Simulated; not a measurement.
InP:

```
In P
1.0
     4.16811    0.00000    0.00000
    -2.08406    3.60969    0.00000
     0.00000    0.00000    6.83999
In P
2 2
Direct
  0.33333 0.66667 0.00020
  0.66667 0.33333 0.50020
  0.33333 0.66667 0.37480
  0.66667 0.33333 0.87480
```

Measurements of this composition are mostly on another form, of space group No. 216.

* Program: an electronic-structure code
* Task: relaxation of cell and atoms
* Functional: RPBE
* Dispersion: D3(BJ)
* Potentials or basis: built-in PAW
* Cutoff: 420 eV (not typed: the program's choice for these potentials)
* k mesh: 7 × 7 × 4
* Occupations: fermi-dirac, width 0.05 eV
* Spin: no spin polarisation

At the start: volume 25.73 Å³/atom.

Task: How do energy, volume and symmetry change on relaxing?

Result: It ends after 5 steps and the volume is 23.28 Å³/atom (-9.5 %); space group P6_3mc (No. 186, to 0.05 Å).

Step by step:
| step | energy change (eV) | largest force (eV/Å) | volume (Å³) |
| --- | --- | --- | --- |
| 1 | 0.0000 | 0.0155 | 102.91 |
| 2 | -0.2044 | 0.0154 | 90.72 |
| 3 | -0.2190 | 0.0080 | 93.53 |
| 4 | -0.2196 | 0.0004 | 93.11 |
| 5 | -0.2171 | 0.0004 | 93.11 |

Final structure:
```
In P
1.0
     4.03663    0.00000    0.00000
    -2.01831    3.49582    0.00000
     0.00000    0.00000    6.59799
In P
2 2
Direct
  0.33333 0.66667 0.99982
  0.66667 0.33333 0.49982
  0.33333 0.66667 0.37518
  0.66667 0.33333 0.87518
```

Caveat: the plane-wave basis is chosen anew once the cell has moved, so the energies of steps on either side of that aren't comparable; the PAW data sets come from PBE, with cores solved anew for the run's functional, which leaves a small shift of forces and pressure.

The RPBE+D3(BJ) cell relaxation behind this (4 atoms in its input) took 19 s (wall time) on 2 threads of Intel Xeon at 2.7 GHz, with a peak memory of 0.41 GiB. Command: `dft run input.yaml --threads 2 --pin off --max-ram 5632MiB --backend cpu --events-out ev --progress --plain --runs-dir out`. The host was shared, and the program was a development build.
